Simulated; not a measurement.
Random displacements in InGa₃N₄

These are results of an electronic-structure code, DFT r2SCAN, scalar-relativistic, plane waves, PAW, not measurements. The runs took a 500 eV cutoff, a Γ-centred 12×12×4 mesh and Gaussian smearing (0.05 eV). No spin polarisation. Energies are free energies at this smearing, counted from the undisturbed cell; pressure is positive in compression.

Reference structure (as given, not relaxed at this level, and it needn't be the usual structure):

```yaml
crystal:
  lattice:
    - [3.30561, 0.00000, 0.00000]
    - [-1.65280, 2.86274, 0.00000]
    - [0.00000, 0.00000, 10.82516]
  atoms:
    - { symbol: In, position: [0.00000, 0.00000, 0.99853] }
    - { symbol: Ga, position: [0.66667, 0.33333, 0.25949] }
    - { symbol: Ga, position: [0.66667, 0.33333, 0.73801] }
    - { symbol: Ga, position: [0.00000, 0.00000, 0.49822] }
    - { symbol: N, position: [0.66667, 0.33333, 0.07996] }
    - { symbol: N, position: [0.66667, 0.33333, 0.55597] }
    - { symbol: N, position: [0.00000, 0.00000, 0.31644] }
    - { symbol: N, position: [0.00000, 0.00000, 0.79518] }
```

The atoms are displaced (Å, in the unstrained cell):

```
atom ux uy uz
 In1   0.426   0.000  -0.215
 Ga2  -0.509  -0.182   0.201
 Ga3  -0.131   0.423   0.081
 Ga4   0.072   0.017   0.678
  N5  -0.136   0.239   0.074
  N6   0.025   0.245  -0.129
  N7   0.906  -0.471  -0.490
  N8  -0.653  -0.271  -0.199
```

Strain (Voigt, engineering shear): (0.0196, 0.0204, -0.0525, 0.0242, -0.1041, 0.0404).

(1) What are the energy change, the stress and the forces?

Results:

(1) ΔE = 2539.3 meV/atom; stress (xx, yy, zz, yz, xz, xy; compression positive) (6.97, 142.82, 17.70, 21.15, 1.33, 1.66) GPa.
```csv
atom,Fx (eV/Å),Fy,Fz
In1,-1.59,-1.33,2.66
Ga2,9.50,44.05,0.67
Ga3,11.18,-27.14,-6.54
Ga4,-0.35,5.26,-2.87
N5,1.36,1.45,-2.34
N6,-0.11,-4.45,0.92
N7,-9.37,-44.00,0.47
N8,-10.63,26.15,7.03
```

Cost: 1 run of about 9.8 core-minutes, on Intel Xeon Processor @ 2.50GHz (Skylake/Cascade Lake) (shared hosts).